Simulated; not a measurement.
# TiNi: magnetism under pressure and tension, part 2 of 2

Aim: scale the cell of TiNi and follow its moments, with and without spin polarisation. Methods of the runs shown: LAPW and crystal datasets. Companion runs by PAW are cited. Its runs: free moments (LAPW); volume scaled by 0.72 (LAPW); volume scaled by 0.72, no spin polarisation (LAPW); volume scaled by 0.85 (LAPW); volume scaled by 0.85, no spin polarisation (LAPW); volume scaled by 0.9 (LAPW and crystal datasets).

DFT PBE; a database cell (COD). «Crystal datasets» are all-electron PAW datasets made for this crystal.

**8. Volume scaled by 0.9, crystal datasets**

input.yaml reads:

```yaml
crystal:
  lattice:
    - [2.7841817384, 0.0, 0.0]
    - [0.0, 3.9644925111, 0.0]
    - [-0.6223300222, 0.0, 4.4631459459]
  atoms:
    - { symbol: Ti, position: [0.4113, 0.75, 0.7184] }
    - { symbol: Ti, position: [0.5887, 0.25, 0.2816] }
    - { symbol: Ni, position: [0.9613, 0.25, 0.8252], spin: 1.5 }
    - { symbol: Ni, position: [0.0387, 0.75, 0.1748], spin: 1.5 }
magnetization:
  spin_polarized: true
kpoints:
  mp_grid: { grid: [10, 7, 6] }
scf:
  occupations: { method: fermi_dirac, width: 0.08 }
  lower_state_search: "off"
hamiltonian:
  xc: pbe
  pseudopotentials: { kind: all_electron, datasets: crystal }
output:
  forces: true
  stress: true
  eigenvalues: false
```

The run is started by

```
$ dft run input.yaml --threads 2 --pin off --max-ram 6144MiB --backend cpu --events-out ev --progress --plain --runs-dir out
```

The log of the run, shortened:

```text
settings of this run that can trade accuracy for cost: output.eigenvalues: false. Do not mix this run's numbers with those of runs without the same settings; the input reference describes each key
[...]
band count auto-derived: 41 (N_el = 60.0; filled up to band 30; 38 by the electrons, moments and atoms)
[...]
Pseudopotentials: kind: all_electron
Pseudopotential: Ti, paw, valence charge 12, recommended cutoff 320 eV (normal), Koelling and Harmon's equation, gaussian nucleus
Pseudopotential: Ni, paw, valence charge 18, recommended cutoff 320 eV (normal), Koelling and Harmon's equation, gaussian nucleus
Functional definition: PBE
[...]
Crystal: 4 atoms, lattice volume = 49.264 Å³
Basis set: ecut = 320 eV, 633 PW (Γ), exchange–correlation on 36×48×54 points (8 copies of the dense FFT grid, shifted against one another)
Bands: 41, of which v1, the nominal top of the filled ones, is band 30 counted from 1 (29 counted from 0)
Symmetry: 4 space group operations
[...]
WARN: the starting moments were not kept: the SCF closed with an absolute magnetisation of 2.5e-5 μB, where they sum to 3 μB in size (2 sites). That is at most 0.1 of that sum. Measured as dr2_m measures the in/out step, that magnetisation stands 9.2e-11 eV from none, at or under the [...]
Past the cutoffs: a stress includes 0.0009 GPa for waves and charges beyond them, in addition to the slope of what the spheres take
In the spheres:  the bands' charges fall short by 6.3e-7 e at most (sound up to 1e-3)
Fermi energy:    18.361965 eV
[...]
  The terms above E_closure are by the made datasets' own strengths, without shells solved beside the bands.
--- Forces (eV/Å), atoms counted from 1 ---
  atom   1  Ti     0.18371271     0.00000000    -0.57134667
  atom   2  Ti    -0.18371271     0.00000000     0.57134667
  atom   3  Ni     0.00059645     0.00000000    -0.20560878
  atom   4  Ni    -0.00059645     0.00000000     0.20560878
[...]
--- Stress (GPa, compression-positive) ---
       20.786087       0.000000      -0.539220
        0.000000      22.882284       0.000000
       -0.539220       0.000000      22.880378
  P = ⅓ Tr σ = 22.1829 GPa (221.829 kbar)
settings of this run that can trade accuracy for cost: output.eigenvalues: false. Do not mix this run's numbers with those of runs without the same settings; the input reference describes each key
```

Wall time 54 s (2 threads of Intel Xeon 6975P-C (Granite Rapids), shared host); peak memory 1.5 GiB.

In short: total moment 0.00 μB; site moments Ti1 0.00, Ti2 0.00, Ni3 0.00, Ni4 0.00 μB; pressure 22.18 GPa.

**9. All runs together**

The PAW rows are taken from companion runs at the same settings.

```
          method  volume ×          start  largest site moment (μB)  total moment (μB)  pressure (GPa)  gain by magnetism (meV/atom)
            LAPW      0.72        no spin                         –                  –           106.2                             –
            LAPW      0.72        moments                      0.00               0.00           106.2                           0.0
            LAPW      0.85        no spin                         –                  –            38.0                             –
            LAPW      0.85        moments                      0.00               0.00            38.0                           0.0
            LAPW       0.9        moments                      0.00               0.00            22.2                             –
            LAPW         1        moments                      0.00               0.00             0.8                             –
             PAW      0.72        no spin                         –                  –           106.2                             –
             PAW      0.72        moments                      0.00               0.00           106.2                           0.0
             PAW      0.72  small moments                      0.00               0.00           106.2                           0.0
             PAW       0.8        no spin                         –                  –            58.7                             –
             PAW       0.8        moments                      0.00               0.00            58.7                           0.0
             PAW      0.85        no spin                         –                  –            38.0                             –
             PAW      0.85        moments                      0.00               0.00            38.0                           0.0
             PAW       0.9        no spin                         –                  –            22.2                             –
             PAW       0.9        moments                      0.00               0.00            22.2                           0.0
             PAW      0.95        no spin                         –                  –            10.1                             –
             PAW      0.95        moments                      0.00               0.00            10.1                           0.0
             PAW         1        no spin                         –                  –             0.8                             –
             PAW         1        moments                      0.00               0.00             0.8                           0.0
             PAW      1.05        no spin                         –                  –            -6.3                             –
             PAW      1.05        moments                      0.00               0.00            -6.3                           0.0
             PAW       1.1        no spin                         –                  –           -11.8                             –
             PAW       1.1        moments                      0.00               0.00           -11.8                           0.0
             PAW       1.1  small moments                      0.00               0.00           -11.8                           0.0
             PAW      1.18        no spin                         –                  –           -18.0                             –
             PAW      1.18        moments                      0.00               0.00           -18.0                           0.0
             PAW      1.18  small moments                      0.00               0.00           -18.0                           0.0
crystal datasets       0.9        moments                      0.00               0.00            22.2                             –
```

**10. What came out**

What follows sums up all 2 parts.

```
                  quantity    value
total moment at 0.72 (PAW)  0.00 μB
   total moment at 1 (PAW)  0.00 μB
total moment at 1.18 (PAW)  0.00 μB
```

By PAW the cell keeps no net moment at any of these volumes.
